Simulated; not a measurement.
WC: the effect of functional

WC:

```
CELL_PARAMETERS angstrom
0.00000 2.14792 2.14792
2.14792 0.00000 2.14792
2.14792 2.14792 0.00000
ATOMIC_POSITIONS crystal
W 0.00000 0.00000 0.00000
C 0.50000 0.50000 0.50000
```

Measurements of this composition are mostly on another form, of space group No. 187.

The cell isn't the ideal one: volume scaled by 0.94.

Alike in all runs:

| Quantity | Value |
| --- | --- |
| Program | unnamed code |
| Task | single point |
| Potentials or basis | all-electron LAPW, scalar-relativistic |
| Basis error allowed | 0.001 eV/atom |
| k mesh | 10 × 10 × 10 |
| Occupations | fermi-dirac, width 0.05 eV |
| Spin | no spin polarisation |

Q: One run gave: pressure 14.2 GPa. Which functional did it use?
A. PBEsol
B. r2SCAN
C. LDA

A: A.

| functional | cutoff | pressure (GPa) |
| --- | --- | --- |
| LDA | 353 eV (chosen from the basis error) | 7.6 |
| PBEsol | 352 eV (chosen from the basis error) | 14.2 |
| r2SCAN | 352 eV (chosen from the basis error) | 20.0 |

Wall time of the runs with 2 atoms in the input: PBEsol single point, 15 s; LDA single point, 18 s; r2SCAN single point, 27 s. They ran on one thread of AMD EPYC 7R43 (Zen 3). Each time covers all that its run computed. The hosts were shared, so the times are rough. The program was a development build.
